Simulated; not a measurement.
Crystal: NbPd2.

```
Pd Nb
1.0
    -1.41761    1.97229    4.22047
     1.41761   -1.97229    4.22047
     1.41761    1.97229   -4.22047
Pd Nb
2 1
Cartesian
  0.0000 0.0000 2.8144
  0.0000 0.0000 5.6265
  0.0000 0.0000 0.0000
```

The cell comes from a database or a generator and needn't be the stable form of this composition.

Base run:

- Program: an electronic-structure code
- Functional: PBEsol
- Potentials or basis: all-electron LAPW, scalar-relativistic
- Cutoff: 237 eV (chosen from the basis error)
- Basis error allowed: 0.002 eV/atom
- k mesh: 11 × 11 × 11
- Occupations: fermi-dirac, width 0.05 eV
- Spin: no spin polarisation

Its results: pressure -6.3 GPa; largest force 0.068 eV/Å.

The run is repeated on the same cell with these changes: functional from PBEsol to LDA. What comes out?

Pressure -11.3 GPa; largest force 0.074 eV/Å.

LDA binds more tightly than PBEsol, so the same cell stands under less pressure.

Wall-clock times with 3 atoms in the input: LDA band structure, 52 s; PBEsol band structure, 55 s. They ran on 2 threads of Arm Neoverse V2. This isn't a like-for-like benchmark. The hosts were shared with other jobs. The program was a development build.
